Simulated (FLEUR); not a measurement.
# NiO2 (P-3m1) in FLEUR: further runs

The runs below take NiO2 through single point, with PBEsol+U.

Program: FLEUR MaX-R8.1 (later development tree). These are calculated values, not measurements. Logs are shortened: lines on timing, memory, paths and dates and some standing lists are left out, and cuts for length are marked.

## 1. The structure

Symmetry: P-3m1, No. 164, trigonal system. Conventional cell: a = 2.799 Å, b = 2.799 Å, c = 4.618 Å, α = 90.00°, β = 90.00°, γ = 120.00°. Ni (site symmetry -3m) has 6 O at 1.88 Å as nearest neighbours. O (site symmetry 3m) is surrounded by 3 Ni at 1.88 Å.

The cell comes from a database or a generator and needn't be the stable form of this composition.

## 2. Single point, PBEsol+U, collinear spin, ferromagnetic start

inp.xml

```xml
<?xml version="1.0" encoding="UTF-8" standalone="no"?>
<fleurInput fleurInputVersion="0.39">
   <comment>
      NiO2                                                                                                
   </comment>
   <calculationSetup>
      <cutoffs Kmax="5.33" Gmax="16.5" GmaxXC="16.5" numbands="0"/>
      <scfLoop itmax="100" minDistance="0.0002" maxIterBroyd="50" imix="Anderson" alpha="0.05" precondParam="0.0" spinf="2.0" sdNocoIR="T"/>
      <coreElectrons ctail="T" frcor="F" kcrel="0" coretail_lmax="0"/>
      <xcFunctional name="PBEs" relativisticCorrections="F"/>
      <magnetism jspins="2"/>
      <soc l_soc="F" theta="0.0" phi="0.0" spav="F"/>
      <expertModes spex="0" secvar="F"/>
      <geometryOptimization l_f="F" forcealpha="1.0" forcemix="BFGS" epsdisp="0.00001" epsforce="0.00001"/>
      <ldaU l_linMix="F" mixParam="0.05" spinf="1.0"/>
   </calculationSetup>
   <cell>
      <bzIntegration valenceElectrons="30.0" mode="hist" fermiSmearingEnergy="0.00183747">
         <kPointListSelection listName="default-1"/>
         <!-- k-points included here -->
         <xi:include xmlns:xi="http://www.w3.org/2001/XInclude" href="kpts.xml"> </xi:include>
      </bzIntegration>
      <!-- symmetry operations included here -->
      <xi:include xmlns:xi="http://www.w3.org/2001/XInclude" href="sym.xml"> </xi:include>
      <bulkLattice scale="1.0">
         <bravaisMatrix>
            <row-1>    5.2889312073472103     0.0000000000000000     0.0000000000000000</row-1>
            <row-2>   -2.6444656036736052     4.5803487845421227     0.0000000000000000</row-2>
            <row-3>    0.0000000000000000     0.0000000000000000     8.7272711386348156</row-3>
         </bravaisMatrix>
      </bulkLattice>
   </cell>
   <atomSpecies>
      <species name="Nickel (Ni1.000" element="Ni" atomicNumber="28">
         <mtSphere radius="1.84" gridPoints="615" logIncrement="0.02"/>
         <atomicCutoffs lmax="8" lnonsphr="8"/>
         <electronConfig flipSpins="F">
            <coreConfig>(1s1/2) (2s1/2) (2p1/2) (2p3/2)</coreConfig>
            <valenceConfig>(3s1/2) (3p1/2) (3p3/2) (4s1/2) (3d3/2) (3d5/2)</valenceConfig>
            <stateOccupation state="(3d3/2)" spinUp="1.6" spinDown="1.6"/>
            <stateOccupation state="(3d5/2)" spinUp="2.9" spinDown="1.9"/>
         </electronConfig>
         <energyParameters s="4" p="4" d="3" f="4"/>
         <ldaU l="2" U="0.0" J="0.0" l_amf="F"/>
         <lo type="SCLO" l="0" n="3" eDeriv="0"/>
         <lo type="SCLO" l="1" n="3" eDeriv="0"/>
         <lo type="SCLO" l="1" n="3" eDeriv="1"/>
         <lo type="SCLO" l="3" n="4" eDeriv="2"/>
      </species>
      <species name="Oxygen (O)" element="O" atomicNumber="8">
         <mtSphere radius="1.41" gridPoints="471" logIncrement="0.022"/>
         <atomicCutoffs lmax="8" lnonsphr="8"/>
         <electronConfig flipSpins="F">
            <coreConfig>(1s1/2)</coreConfig>
            <valenceConfig>(2s1/2) (2p1/2) (2p3/2)</valenceConfig>
            <stateOccupation state="(2p1/2)" spinUp="0.666667" spinDown="0.666667"/>
            <stateOccupation state="(2p3/2)" spinUp="1.333333" spinDown="1.333333"/>
         </electronConfig>
         <energyParameters s="2" p="2" d="3" f="4"/>
         <lo type="SCLO" l="0" n="2" eDeriv="2"/>
         <lo type="SCLO" l="1" n="2" eDeriv="2"/>
         <lo type="SCLO" l="2" n="3" eDeriv="2"/>
      </species>
   </atomSpecies>
   <atomGroups>
      <atomGroup species="Nickel (Ni1.000">
         <relPos label="                   1">.0000000000 .0000000000 1.000/2.000</relPos>
         <force calculate="T" relaxXYZ="TTT"/>
      </atomGroup>
      <atomGroup species="Oxygen (O)">
         <relPos label="                   2">1.000/3.000 -1.000/3.000 .2939610000</relPos>
         <relPos label="                   3">-1.000/3.000 1.000/3.000 -.2939610000</relPos>
         <force calculate="T" relaxXYZ="TTT"/>
      </atomGroup>
   </atomGroups>
   <output dos="F" band="F" slice="F">
      <checks vchk="F" cdinf="F"/>
      <bandDOS minEnergy="-.5*Htr" maxEnergy="0.5*Htr" sigma="0.015" storeEVData="T"/>
      <vacuumDOS vacdos="F" integ="F" star="F" nstars="0" locx1="0.0" locy1="0.0" locx2="0.0" locy2="0.0" nstm="0" tworkf="0.0"/>
      <unfoldingBand unfoldBand="F" supercellX="1" supercellY="1" supercellZ="1"/>
      <plotting iplot="0" polar="F">
         <plot TwoD="T" vec1="  1.0  0.0  0.0" vec2="  0.0  1.0  0.0" vec3="  0.0  0.0  1.0" zero="  0.0  0.0  0.0" file="plot"/>
      </plotting>
      <chargeDensitySlicing numkpt="0" minEigenval="0.0" maxEigenval="0.0" nnne="0" pallst="F"/>
      <specialOutput eonly="F"/>
      <moessbauerParams electricFieldGradient="T" isomerShift="T" coreHyperfine="T" valenceHyperfine="T"/>
      <magneticCircularDichroism mcd="F" energyLo="-10.0" energyUp="0.0"/>
   </output>
  <!-- We include the file relax.xml here to enable relaxations (see documentation) -->
  <xi:include xmlns:xi="http://www.w3.org/2001/XInclude" href="relax.xml"> <xi:fallback/> </xi:include>
</fleurInput>
```

crystal.txt

```
NiO2
&input cartesian=F /
2.7987818650  0.0000000000  0.0000000000
-1.3993909325  2.4238161948  0.0000000000
0.0000000000  0.0000000000  4.6182730000
1.8897261246
1.0 1.0 1.0

3
28 0.0000000000  0.0000000000  0.5000000000 : 1.000
8 0.3333333333  0.6666666667  0.2939610000
8 0.6666666667  0.3333333333  0.7060390000

&kpt div1=9 div2=9 div3=5 gamma=T /
```

Potentials or basis: all-electron, FLAPW.

Started as:

```sh
$ inpgen -f crystal.txt -profile fastHighL
$ # inp.xml edited to the form shown
$ fleur_MPI
```

What it wrote:

```text
Welcome to FLEUR        (www.flapw.de)
      MaX-Release 8.1          (www.max-centre.eu)

 ========== k-point set info ==========
 Selected k-point list: default-1
 k-point list type: mesh
 9 x 9 x 5
 Number of k points: 50

 ------------Calculation Setup---------------------------
 Number of MPI-tasks      :            1
 Number of PE/node        :            1
 Number of OMP-threads    :            1
 Most efficient MPI parallelization for:
           1           2           5          10          25          50
 Additional eigenvalue parallelization possible
 Number of basis functions:          639
 Approximate size of matrices (H+S) per k-point:         0.006 GB
 --------------------------------------------------------
 no density matrix found ... skipping LDA+U
 Reset of history
 Iteration:     1   Distance:      49.30761712 me/bohr^3
 Iteration:     2   Distance:      38.99349643 me/bohr^3
 Iteration:     3   Distance:      32.79847375 me/bohr^3
 Iteration:     4   Distance:      26.65630103 me/bohr^3
 Iteration:     5   Distance:       9.72654222 me/bohr^3
 Iteration:     6   Distance:       5.89377218 me/bohr^3
 Iteration:     7   Distance:       6.23771074 me/bohr^3
 Iteration:     8   Distance:       2.09096476 me/bohr^3
 Iteration:     9   Distance:       0.72570362 me/bohr^3
 Iteration:    10   Distance:       0.69687350 me/bohr^3
 Iteration:    11   Distance:       0.46140919 me/bohr^3
 Iteration:    12   Distance:       0.55317113 me/bohr^3
 Iteration:    13   Distance:       0.10774012 me/bohr^3
 Iteration:    14   Distance:       0.04287278 me/bohr^3
 Iteration:    15   Distance:       0.01297964 me/bohr^3
 Iteration:    16   Distance:       0.00691027 me/bohr^3
 Iteration:    17   Distance:       0.00425724 me/bohr^3
 Iteration:    18   Distance:       0.00178610 me/bohr^3
 Iteration:    19   Distance:       0.00182575 me/bohr^3
 Iteration:    20   Distance:       0.00017984 me/bohr^3

 ********************************************************************
 Run finished successfully
 Stop message:
   all done
 ********************************************************************
```

Wall time 3.5 min (1 thread of Arm Neoverse V2, shared host); peak memory 0.09 GiB.

What came out:

```yaml
Free_energy: -45429.9749 eV
Band_gap_on_the_k_mesh: 1.05 eV, indirect (least direct gap 1.19 eV)
Net_moment: 0.00 μB per cell
Valence_electrons_inside_the_program's_atomic_spheres: Ni 15.86; O 4.44 (radii Ni 1.84, O 1.41 bohr)
```

Eigenvalues of the final occupation matrices:
```csv
site,spin,trace,eigenvalues
atom type 1,1,3.71,0.51 0.51 0.90 0.90 0.90
atom type 1,2,3.71,0.51 0.51 0.90 0.90 0.90
```

Core levels (eV from the Fermi level):
```csv
atom,levels
1 Ni,"1s1/2 -8195.7, 2s1/2 -973.9, 2p1/2 -849.0, 2p3/2 -831.5"
2 O,1s1/2 -504.0
3 O,1s1/2 -504.0
```

Caveat: an odd mesh through Γ misses points on the zone boundary, where band edges often lie.

## 3. Single point, PBEsol+U, collinear spin, ferromagnetic start

Edit inp.xml of step 2 so:

```diff
@@ -43,3 +43,3 @@
          <energyParameters s="4" p="4" d="3" f="4"/>
-         <ldaU l="2" U="0.0" J="0.0" l_amf="F"/>
+         <ldaU l="2" U="2" J="0.0" l_amf="F"/>
          <lo type="SCLO" l="0" n="3" eDeriv="0"/>
```

crystal.txt is that of step 2.

Potentials or basis: all-electron, FLAPW.

Started as:

```sh
$ inpgen -f crystal.txt -profile fastHighL
$ # inp.xml edited to the form shown
$ fleur_MPI
```

What it wrote:

```text
Welcome to FLEUR        (www.flapw.de)
      MaX-Release 8.1          (www.max-centre.eu)

 ========== k-point set info ==========
 Selected k-point list: default-1
 k-point list type: mesh
 9 x 9 x 5
 Number of k points: 50

 ------------Calculation Setup---------------------------
 Number of MPI-tasks      :            1
 Number of PE/node        :            1
 Number of OMP-threads    :            1
 Most efficient MPI parallelization for:
           1           2           5          10          25          50
 Additional eigenvalue parallelization possible
 Number of basis functions:          639
 Approximate size of matrices (H+S) per k-point:         0.006 GB
 --------------------------------------------------------
 no density matrix found ... skipping LDA+U
 Reset of history
 Iteration:     1   Distance:      49.30761712 me/bohr^3
 Iteration:     2   Distance:      42.41630920 me/bohr^3
 Iteration:     3   Distance:      35.60577785 me/bohr^3
 Iteration:     4   Distance:      27.84701354 me/bohr^3
 Iteration:     5   Distance:      13.39866953 me/bohr^3
 Iteration:     6   Distance:       5.92143430 me/bohr^3
 Iteration:     7   Distance:       8.94240572 me/bohr^3
 Iteration:     8   Distance:       2.46892918 me/bohr^3
 Iteration:     9   Distance:       1.33031798 me/bohr^3
 Iteration:    10   Distance:       0.83729283 me/bohr^3
 Iteration:    11   Distance:       0.70039810 me/bohr^3
 Iteration:    12   Distance:       1.04861869 me/bohr^3
 Iteration:    13   Distance:       0.17494252 me/bohr^3
 Iteration:    14   Distance:       0.06176038 me/bohr^3
 Iteration:    15   Distance:       0.07172972 me/bohr^3
 Iteration:    16   Distance:       0.02185554 me/bohr^3
 Iteration:    17   Distance:       0.00926024 me/bohr^3
 Iteration:    18   Distance:       0.00720337 me/bohr^3
 Iteration:    19   Distance:       0.00510229 me/bohr^3
 Iteration:    20   Distance:       0.00089927 me/bohr^3
 Iteration:    21   Distance:       0.00072310 me/bohr^3
 Iteration:    22   Distance:       0.00016790 me/bohr^3

 ********************************************************************
 Run finished successfully
 Stop message:
   all done
 ********************************************************************
```

It took 4 min on 1 thread of Arm Neoverse V2, shared host; peak memory 0.09 GiB.

What came out:

```yaml
Free_energy: -45428.4543 eV
Band_gap_on_the_k_mesh: 1.41 eV, indirect (least direct gap 1.51 eV)
Net_moment: 0.00 μB per cell
Valence_electrons_inside_the_program's_atomic_spheres: Ni 15.86; O 4.44 (radii Ni 1.84, O 1.41 bohr)
```

Eigenvalues of the final occupation matrices:
| site | spin | trace | eigenvalues |
| --- | --- | --- | --- |
| atom type 1 | 1 | 3.72 | 0.50 0.50 0.91 0.91 0.91 |
| atom type 1 | 2 | 3.72 | 0.50 0.50 0.91 0.91 0.91 |

Core levels (eV from the Fermi level):
```csv
atom,levels
1 Ni,"1s1/2 -8195.2, 2s1/2 -973.5, 2p1/2 -848.5, 2p3/2 -831.0"
2 O,1s1/2 -503.6
3 O,1s1/2 -503.6
```

Caveat: an odd mesh through Γ misses points on the zone boundary, where band edges often lie. The state reached can hang on the start; a lower one may exist.
